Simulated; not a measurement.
# ZnCdS2: the cost of one run

Computed with an electronic-structure code (DFT PBEsol, scalar-relativistic, plane waves, PAW, unless a step's input says otherwise).

## Step 1: The structure to begin with

The structure is trigonal, space group P3m1 (No. 156). Conventional cell: a = 4.011 Å, b = 4.011 Å, c = 6.631 Å, α = 90.00°, β = 90.00°, γ = 120.00°. Zn (site symmetry 3m) has 4 S at 2.35 to 2.42 Å as nearest neighbours. Around Cd (site symmetry 3m) lie 4 S at 2.52 to 2.56 Å. S (site symmetry 3m) is surrounded by 3 Zn at 2.42 Å and 1 Cd at 2.56 Å. Around S (site symmetry 3m) lie 1 Zn at 2.35 Å and 3 Cd at 2.52 Å.

Structure file:

```cif
data_structure
_symmetry_space_group_name_H-M 'P3m1'
_symmetry_Int_Tables_number 156
_cell_length_a 4.0108
_cell_length_b 4.0108
_cell_length_c 6.6306
_cell_angle_alpha 90.000
_cell_angle_beta 90.000
_cell_angle_gamma 120.000
_cell_volume 92.37
loop_
_atom_site_label
_atom_site_type_symbol
_atom_site_symmetry_multiplicity
_atom_site_Wyckoff_symbol
_atom_site_fract_x
_atom_site_fract_y
_atom_site_fract_z
_atom_site_occupancy
Zn1 Zn 1 a 0.00000 0.00000 0.99976 1
Cd1 Cd 1 b 0.33333 0.66667 0.50562 1
S1 S 1 b 0.33333 0.66667 0.89201 1
S2 S 1 a 0.00000 0.00000 0.35460 1
```

Source of the structure: the Materials Project (structure only).

## Step 2: Quick check of gap, pressure and forces

input.yaml

```yaml
crystal:
  lattice:
    - [4.0108016349, 0.0, 0.0]
    - [-2.0054008175, 3.4734561054, 0.0]
    - [0.0, 0.0, 6.630601]
  atoms:
    - { symbol: Zn, position: [0.0, 0.0, 0.999764] }
    - { symbol: Cd, position: [0.33333333, 0.66666667, 0.505625] }
    - { symbol: S, position: [0.33333333, 0.66666667, 0.892013] }
    - { symbol: S, position: [0.0, 0.0, 0.354598] }
basis:
  ecutwfc: 420
kpoints:
  mp_grid: { grid: [6, 6, 4] }
hamiltonian:
  xc: pbesol
scf:
  occupations: { method: gaussian, width: 0.1 }
output:
  forces: true
  stress: true
  eigenvalues: true
```

What time and memory should one allow on 1 thread of an Arm CPU, shared host?

About 5.2 s, with a peak of 0.33 GiB.
